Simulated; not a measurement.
ScF$_{3}$ (space group Pm-3m) relaxed with several functionals (plane waves to 420 eV, scalar-relativistic PAW, no spin-orbit coupling, symmetry kept). The database cell has 16.15 Å³/atom; its temperature or method isn't stated, so the comparison with it is no error of the functional. No moments.

```csv
functional,conventional cell,V (Å³/atom),against the database cell (%),gap on mesh (eV),largest moment (μB)
PBE,"a = 4.062 Å, b = 4.062 Å, c = 4.062 Å, α = 90.00°, β = 90.00°, γ = 90.00°",16.76,3.8,6.15,0.00
LDA,"a = 3.973 Å, b = 3.973 Å, c = 3.973 Å, α = 90.00°, β = 90.00°, γ = 90.00°",15.68,-2.9,6.36,0.00
PBE+D3(BJ),"a = 4.048 Å, b = 4.048 Å, c = 4.048 Å, α = 90.00°, β = 90.00°, γ = 90.00°",16.59,2.7,6.20,0.00
```

Time and hardware: 3 of the runs behind this (inputs of 4 atoms) took 9.5 to 14 s of wall time each, on 1 to 2 threads of Arm Neoverse N1 or Arm Neoverse V1. The hosts were shared with other jobs. The program was a development build.
